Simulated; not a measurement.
# SbPt: element swaps in one structure

Aim: put other elements on the sites of SbPt (Pt → Ni), relax each crystal within the symmetry of the start, and see how size, gap and stability follow.

Program: an electronic-structure code. Level of theory: DFT r2SCAN, scalar-relativistic, plane waves, PAW. These are calculated values, not measurements.

### 1 The structure to begin with

The structure is hexagonal, space group P6_3/mmc (No. 194). The conventional cell has a = 4.130 Å, b = 4.130 Å, c = 5.472 Å, α = 90.00°, β = 90.00°, γ = 120.00°. Sb (site symmetry -6m2) is surrounded by 6 Pt at 2.75 Å. Pt (site symmetry -3m) has 2 Pt at 2.74 Å and 6 Sb at 2.75 Å in its first shell of neighbours.

Structure file:

```
CELL_PARAMETERS angstrom
4.13000 0.00000 0.00000
-2.06500 3.57668 0.00000
0.00000 0.00000 5.47200
ATOMIC_POSITIONS crystal
Sb 0.33333 0.66667 0.25000
Sb 0.66667 0.33333 0.75000
Pt 0.00000 0.00000 0.00000
Pt 0.00000 0.00000 0.50000
```

The structure comes from the Crystallography Open Database.

(A quick probe on a coarse mesh, which set the mesh and smearing, is not shown.)

### 3 Full relaxation

Contents of input.yaml:

```yaml
crystal:
  lattice:
    - [4.1299978706, 0.0, 0.0]
    - [-2.0649989353, 3.5766830735, 0.0]
    - [0.0, 0.0, 5.472]
  atoms:
    - { symbol: Sb, position: [0.3333333333, 0.6666666667, 0.25] }
    - { symbol: Sb, position: [0.6666666667, 0.3333333333, 0.75] }
    - { symbol: Pt, position: [0.0, 0.0, 0.0] }
    - { symbol: Pt, position: [0.0, 0.0, 0.5] }
basis:
  ecutwfc: 500
kpoints:
  mp_grid: { grid: [12, 12, 8] }
hamiltonian:
  xc: r2scan
scf:
  occupations: { method: gaussian, width: 0.1 }
output:
  forces: true
  stress: true
  eigenvalues: true
relax:
  adjacent_minimum: "off"
  f_tol: 0.005
  max_steps: 80
  cell: { stress_tol: 0.05 }
```

Run with:

```sh
$ dft run input.yaml --threads 1 --pin off --max-ram 2560MiB --backend cpu --events-out ev --progress --plain --runs-dir out
```

Further runs follow: a first look at the start (NiSb); coarse relaxation (NiSb); full relaxation (NiSb).

Before running it: what results should come out? Wanted: relaxed cell; volume; formation energy; Pt → Ni.

The runs gave:

| quantity | value |
| --- | --- |
| relaxed cell | a = 4.182 Å, b = 4.182 Å, c = 5.519 Å, α = 90.00°, β = 90.00°, γ = 120.00° |
| space group (0.01 Å) | P6_3/mmc (No. 194) |
| volume | 20.90 Å³/atom |
| formation energy (elements from runs with the same settings, not shown) | -0.43 eV/atom |
| Pt → Ni (NiSb) | 17.13 Å³/atom, gap none (metal), ΔH_f -0.26 eV/atom |

**Reading.** Relaxation raised the volume by 3.4 %. Against the measured lattice constant a of SbPt, 4.13 Å (a printed reference work, textbook), the calculated 4.182 Å is off by +1.3 %. That is the cell relaxed with r2SCAN, without thermal expansion or zero-point motion. The volume per atom moves by -18.0 % with Pt → Ni. Both are metals at this level. SbPt has the lowest formation energy in this structure (-0.43 eV/atom). A negative value alone does not show stability: other structures and competing compounds were not computed. Starting moments were lost in some runs. The runs treat Pt, Sb without spin-orbit coupling. A spin-polarised run here lost its starting moments, which speaks against magnetism, though one start doesn't rule it out.

**Sources of the measured values.**

From a printed reference work, textbook, for a bulk crystal of SbPt: lattice constant a 4.13 Å.

Wall times with 4 atoms in the input: r2SCAN single point (2 runs), 9 to 45 s each; r2SCAN cell relaxation (3 runs), 43 s to 2.7 min each. They ran on one thread of Arm Neoverse V2. The times give a sense of scale, and aren't a controlled comparison. The hosts were shared, and the program was a development build.
